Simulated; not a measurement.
Crystal: ZrPbO3.

```
Pb Zr O
1.0
     4.20893    0.00000    0.00000
     0.00000    4.20893    0.00000
     0.00000    0.00000    4.20893
Pb Zr O
1 1 3
Direct
  0.50000 0.50000 0.50000
  0.00000 0.00000 0.00000
  0.00000 0.50000 0.00000
  0.00000 0.00000 0.50000
  0.50000 0.00000 0.00000
```

The cell is a database's computed one.

| Item | Value |
| --- | --- |
| Program | unnamed code |
| Task | relaxation of cell and atoms |
| Functional | PBEsol |
| Potentials or basis | built-in PAW |
| Cutoff | 420 eV (not typed: the program's choice for these potentials) |
| k mesh | 6 × 6 × 6 |
| Occupations | fermi-dirac, width 0.05 eV |
| Spin | no spin polarisation |

At the start: volume 14.91 Å³/atom.

**Question.** How do energy, volume and symmetry change on relaxing?

**Answer.** It ends after 7 steps and the volume is 14.20 Å³/atom (-4.7 %); space group Pm-3m (No. 221, to 0.05 Å).

The path:
```
step  energy change (eV)  largest force (eV/Å)  volume (Å³)
   1              0.0000                0.0000        74.56
   2             -0.0773                0.0000        69.39
   3             -0.0941                0.0000        71.25
   4             -0.0947                0.0000        71.12
   5             -0.0858                0.0000        71.12
   6             -0.0862                0.0000        71.02
   7             -0.0858                0.0000        71.02
```

Final structure:
```
Pb Zr O
1.0
     4.14129    0.00000    0.00000
     0.00000    4.14129    0.00000
     0.00000    0.00000    4.14129
Pb Zr O
1 1 3
Cartesian
  2.0706 2.0706 2.0706
  0.0000 0.0000 0.0000
  0.0000 2.0706 0.0000
  0.0000 0.0000 2.0706
  2.0706 0.0000 0.0000
```

Caveat: the plane-wave basis is chosen anew once the cell has moved, so the energies of steps on either side of that aren't comparable; the pressure holds a Pulay correction of +0.6 GPa for the finite cutoff; the PAW data sets come from PBE, with cores solved anew for the run's functional, which leaves a small shift of forces and pressure.

Time and hardware: a run of the PBEsol cell relaxation behind this (5 atoms in its input) took 20 s (wall time) on one thread of Intel Xeon at 2.3 GHz, with a peak memory of 0.43 GiB. Launch command: `dft run input.yaml --threads 1 --pin off --max-ram 3584MiB --backend cpu --events-out ev --progress --plain --runs-dir out`. The host was shared, so the time is rough. The program was a development build.
